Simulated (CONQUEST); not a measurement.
The system is BAs.

```
As B
1.0
     3.37785    0.00000    0.00000
     0.00000    3.37785    0.00000
     0.00000    0.00000    4.77700
As B
2 2
Cartesian
  0.0000 1.6889 1.1943
  1.6889 0.0000 3.5827
  0.0000 0.0000 0.0000
  1.6889 1.6889 2.3885
```

| Property | Result |
| --- | --- |
| Program | CONQUEST 1.3 |
| Task | single point |
| Functional | PBE |
| Potentials or basis | PseudoDojo NC PBE, SZ, grid cutoff 120 Ha |
| k mesh | 8 × 8 × 6 |
| Occupations | fermi-dirac, width 0.05 eV |
| Spin | no spin polarisation |

On this cell: pressure 12.3 GPa; largest force zero by symmetry; band gap on the k mesh 3.04 eV.

The same run follows on a disturbed copy (atoms moved at random, drawn with an rms of 0.05 Å):

```
CELL_PARAMETERS angstrom
3.37785 0.00000 0.00000
0.00000 3.37785 0.00000
0.00000 0.00000 4.77700
ATOMIC_POSITIONS crystal
As 0.48130 0.00002 0.74960
As 0.98130 0.50002 0.24960
B 0.47566 0.51279 0.49052
B 0.97566 0.01279 0.99052
```

**Question.** What does the disturbed cell give?

**Answer.** The energy moves by +22.3 meV/atom; pressure 12.7 GPa; largest force 1.335 eV/Å; band gap on the k mesh 2.40 eV.

Forces on the atoms (eV/Å):
```
As  -0.507  0.834 -0.911
As  -0.507  0.834 -0.911
B    0.478 -0.834  0.910
B    0.478 -0.834  0.910
```

Caveats: the atomic basis is small; the basis of atomic orbitals isn't converged, which shifts pressures, moduli and gaps; the run breaks the cell's symmetry a little (some runs).

A k mesh can miss the band edges.

Timing: of two timed runs behind this (PBE single point), the shorter took 19 s of wall time and the longer 21 s, on one thread of Intel Xeon Platinum 8375C (Ice Lake). Launch command: `Conquest`. The hosts were shared with other jobs.
